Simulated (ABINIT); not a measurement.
Crystal: TaSe2.

```xyz
3
Lattice="3.5098 0.0000 0.0000 -1.7549 3.0396 0.0000 0.0000 0.0000 6.5996" Properties=species:S:1:pos:R:3 pbc="T T T"
Ta    0.0000    0.0000    0.0000
Se    0.0000    2.0264    1.6275
Se    1.7549    1.0132    4.9721
```

The cell is a database's computed one.

Base run:

* Program: ABINIT 10.8.3 (patched build)
* Functional: rPW86PBE
* Potentials or basis: JTH PAW PBE v2.0
* Cutoff: 517 eV
* k mesh: 9 × 9 × 4
* Occupations: fermi-dirac, width 0.05 eV
* Spin: no spin polarisation

Its results: band gap on the k mesh none (metal or under the smearing width); pressure 5.8 GPa; largest force 0.728 eV/Å.

**Question.** After a change of settings the same cell gave: band gap on the k mesh none (metal or under the smearing width); pressure 1.2 GPa; largest force 0.280 eV/Å. Which change was it?
A. functional from rPW86PBE to PW91
B. functional from rPW86PBE to SOGGA
C. functional from rPW86PBE to RPBE
D. functional from rPW86PBE to PBEsol; k mesh from 9 × 9 × 4 to 7 × 7 × 3

**Answer.** A.

Caveats: the PAW data sets were made with another functional, which shifts forces and pressure a little; spin-orbit coupling is left out, which moves the levels of the heavy elements; this functional lacks dispersion, which binds the layers, so the pressure and a relaxed spacing across them are unreliable (some runs).

Timing: 12 timed runs behind this (inputs of 3 atoms) took 20 s to 2.8 min of wall time each (median 2 min), on one thread of Intel Xeon at 2.7 GHz. Among them: PBEsol single point (3 runs), 24 to 41 s each; RPBE band structure, 1.9 min; SOGGA band structure, 2.4 min; PW91 band structure, 2.8 min. The times give a sense of scale, and aren't a controlled comparison. The hosts were shared with other jobs.
